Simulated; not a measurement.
Input of a run:

File input.yaml:

```yaml
crystal:
  lattice:
    - [2.0145, 1.1630721173, 7.475]
    - [-2.0145, 1.1630721173, 7.475]
    - [0.0, -2.3261442346, 7.475]
  atoms:
    - { symbol: Ba, position: [0.73353, 0.73353, 0.73353] }
    - { symbol: Ba, position: [0.26647, 0.26647, 0.26647] }
    - { symbol: "N", position: [0.0, 0.0, 0.0] }
hamiltonian:
  xc: { exchange: r2scan, correlation: r2scan, exx: { coeff: 0.15 } }
  pseudopotentials: { kind: paw }
kpoints:
  mp_grid: { grid: [5, 5, 5] }
scf:
  occupations: { method: fermi_dirac, width: 0.05 }
output:
  forces: true
  stress: true
  eigenvalues: true
  write_density: true
  write_potential: true
  elf: true
  volumetric_format: npy
```

Potentials or basis: built-in PAW.

Launch:

```sh
$ dft run input.yaml --threads 2 --pin off --max-ram 5632MiB --backend cpu --events-out ev --progress --plain --runs-dir out
```

Problem. What does it give for the largest force?

Solution. 0.303 eV/Å.

Problem. Estimate the band gap on the k mesh.

Solution. None (metal or under the smearing width).

Problem. Estimate the pressure.

Solution. -0.2 GPa.

Stress tensor (GPa, compression positive):
```
-0.43  0.00  0.00
 0.00 -0.43  0.00
 0.00  0.00  0.14
```

Caveat: the k mesh is coarse (spacing up to 0.36 Å⁻¹), so the values aren't converged, least of all with exact exchange; the PAW data sets come from PBE, with cores solved anew for the run's functional, which leaves a small shift of forces and pressure; the thresholds are loose for stress. The run has no spin-orbit coupling, so splittings on Ba are missing.

The run behind this (3 atoms in its input) took 6.6 min of wall time on 2 threads of Intel Xeon Platinum 8488C (Sapphire Rapids), with a peak memory of 3.4 GiB. The host was shared, and the program was a development build.
